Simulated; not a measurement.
## NbAs2: enthalpy under pressure, worked through

The calculation used DFT PBE, scalar-relativistic, plane waves, PAW. Run with 420 eV cutoff, 12×12×6 k-mesh, Gaussian smearing of 0.10 eV, no spin polarisation.

Starting point, cell and atoms relaxed:

```
CELL_PARAMETERS angstrom
4.71742 -1.70525 -0.00148
4.71742 1.70525 -0.00148
-3.86042 0.00000 6.85559
ATOMIC_POSITIONS crystal
Nb 0.15684 0.15684 0.19583
Nb 0.84316 0.84316 0.80417
As 0.40519 0.40519 0.10682
As 0.59481 0.59481 0.89318
As 0.85857 0.85857 0.47149
As 0.14143 0.14143 0.52851
```

Cell and atoms were relaxed at each target pressure within the start's symmetry (C2/m), at zero temperature; other phases can be more stable under pressure. H = E + PV with P the target; E is the free energy at the smearing used, whose derivative the pressure is, per atom and counted from zero pressure.

| P (GPa) | V (Å³/atom) | E − E0 (meV) | H − H0 (meV) |
| --- | --- | --- | --- |
| 0 | 18.380 | 0.0 | 0.0 |
| 3 | 17.958 | 3.9 | 340.2 |
| 8 | 17.359 | 24.3 | 891.1 |
| 15 | 16.663 | 73.9 | 1633.9 |
| 30 | 15.530 | 230.3 | 3138.2 |
| 60 | 14.001 | 648.9 | 5892.2 |

Problem. Thermodynamics gives dH/dP = V along a relaxed path. Integrate V over P by the trapezoid rule and compare with the computed enthalpies.

Solution. With 1 eV/Å³ = 160.22 GPa, each step adds the mean volume times ΔP / 160.22:
```csv
P (GPa),∫V dP (meV),H − H0 (meV),difference (meV)
3,340.2,340.2,0.0
8,891.3,891.1,0.2
15,1634.5,1633.9,0.6
30,3141.5,3138.2,3.3
60,5906.3,5892.2,14.0
```

V(P) curves upward, so the trapezoid rule runs high; integrating a smooth curve through the same points puts that excess at about 14.5 meV at 60 GPa, against the 14.0 meV found.

Problem. At 60 GPa, how much of the enthalpy change is stored energy and how much is the PV term?

Solution. E rises by 649 meV/atom and PV is 60 × 14.001 / 160.22 = 5243 meV/atom, so PV makes 89 % of ΔH. So between rival structures at high pressure a small difference in volume can outweigh the difference in energy: 1 % of this volume is worth 52.4 meV/atom at this pressure.

Problem. What bulk modulus do the lowest pressures give?

Solution. From the pressures that the runs reached, -3.00 GPa (18.857 Å³) and 3.02 GPa (17.958 Å³), B = −ΔP/Δln V = 6.02 / 0.0489 = 123 GPa, a mean over that range.

Cost: 6 of the runs behind this (inputs of 6 atoms) took 2.7 to 3.9 min of wall time each (median 3.2 min), on one thread of Intel Xeon 6975P-C (Granite Rapids). Launch command: `dft run input.yaml --threads 1 --pin off --max-ram 2560MiB --backend cpu --events-out ev --progress --plain --runs-dir out`. The hosts were shared with other jobs. The program was a development build.
